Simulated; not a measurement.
Input and command of a calculation (plane waves; scalar-relativistic PAW potentials unless the input names others):

```yaml
crystal:
  lattice:
    - [-1.6044504719, 1.6044504719, 1.4760944342]
    - [1.6044504719, -1.6044504719, 1.4760944342]
    - [1.6044504719, 1.6044504719, -1.4760944342]
  atoms:
    - { symbol: Pt, position: [0.0, 0.0, 0.0] }
basis:
  ecutwfc: 420
  ecutrho_ratio: 1
kpoints:
  mp_grid: { grid: [30, 30, 30] }
hamiltonian:
  xc: pbesol
scf:
  occupations: { method: gaussian, width: 0.15 }
  max_iter: 80
output:
  forces: true
  eigenvalues: true
  stress: true
```

```bash
dft run input.yaml --threads 1 --pin off --max-ram 2560MiB --backend cpu --events-out ev --progress --plain --runs-dir out
```

Abridged log:
```
Basis set: ecut = 420 eV, 297 PW (Γ), exchange–correlation on 32×32×32 points (8 copies of the dense FFT grid, shifted against one another)
Bands: 13, of which v1, the nominal top of the filled ones, is band 9 counted from 1 (8 counted from 0)
Symmetry: 16 space group operations
k-points: 1992 of 27000
SCF iter   1: F=—  HF=-12383.810543 eV  |F-HF|=—  |Δ(HF+E_count)|=         —  Δρ=6.79e-3  dr2=4.81e-3  ethr=1.77e-3  ⟨swp⟩=4.9  Hψ=132402  notcnv=0
SCF iter   2: F=—  HF=-12383.810326 eV  |F-HF|=—  |Δ(HF+E_count)|=   2.17e-4  Δρ=3.51e-3  dr2=1.12e-3  ethr=2.67e-5  ⟨swp⟩=1.9  Hψ=48193  notcnv=0
SCF iter   3: F=—  HF=-12383.810173 eV  |F-HF|=—  |Δ(HF+E_count)|=   1.53e-4  Δρ=3.17e-4  dr2=4.30e-6  ethr=6.20e-6  ⟨swp⟩=2.4  Hψ=35573  notcnv=0
SCF iter   4: F=—  HF=-12383.810171 eV  |F-HF|=—  |Δ(HF+E_count)|=   1.78e-6  Δρ=6.50e-5  dr2=4.90e-7  ethr=2.39e-8  ⟨swp⟩=2.1  Hψ=43242  notcnv=0
SCF iter   5: F=-12383.810171 eV  HF=-12383.810171 eV  |F-HF|=1.22e-9  |Δ(HF+E_count)|=   1.23e-7  Δρ=9.38e-6  dr2=3.68e-9  ethr=2.72e-9  ⟨swp⟩=2.3  Hψ=37709  notcnv=0
SCF iter   6: F=-12383.810171 eV  HF=-12383.810171 eV  |F-HF|=5.82e-11  |Δ(HF+E_count)|=   1.79e-9  Δρ=1.88e-6  dr2=2.48e-10  ethr=2.05e-11  ⟨swp⟩=1.3  Hψ=80276  notcnv=0
SCF 1 converged in 6 iterations: F = -12383.810171 eV  dr2 = 2.48e-10
SCF converged after 6 iterations
Free energy (F): -12383.810171 eV
Harris-Foulkes:  -12383.810171 eV  (|F-HF|=5.82e-11)
Internal energy: -12383.797243 eV  (E = F + TS)
E sigma→0 (E₀):  -12383.803707 eV
Entropy (-TS):   -0.012928 eV (-12.928 meV/atom)
Fermi energy:    22.810542 eV
--- Forces (eV/Å), atoms counted from 1 ---
  atom   1  Pt     0.00000000     0.00000000     0.00000000
--- Stress (GPa, compression-positive) ---
        6.526742       0.000000       0.000000
        0.000000       6.526742       0.000000
        0.000000       0.000000      -2.274773
  P = ⅓ Tr σ = 3.5929 GPa (35.929 kbar)
```

Task: What should be changed?

Result: The fault is a density cutoff too low for products of the waves, which reach up to 4 times the waves' cutoff (basis.ecutrho_ratio: not typed → 1, the first being the value of the sound run). Setting it back cures it. The log, from which this was withheld above, says: «Warning: basis.ecutrho_ratio = 1 (ecutrho = 420 eV) is below the records' recommended 1680 eV» «settings of this run that can trade accuracy for cost: basis.ecutrho_ratio < 4. Do not mix this run's numbers with those of runs without the same settings; the input reference describes each key» The run converged all the same, with an energy at zero smearing 72.88 meV/atom below the reference's, pressure 3.59 GPa, largest force 0.000 eV/Å, no gap on the mesh, so convergence alone doesn't show that an input is right. A reference run from the same start on usual settings converged with pressure -0.21 GPa, largest force 0.000 eV/Å, no gap on the mesh.

Time: 31 s on 1 thread of Arm Neoverse V1, with other jobs on the host, peak memory 0.73 GiB.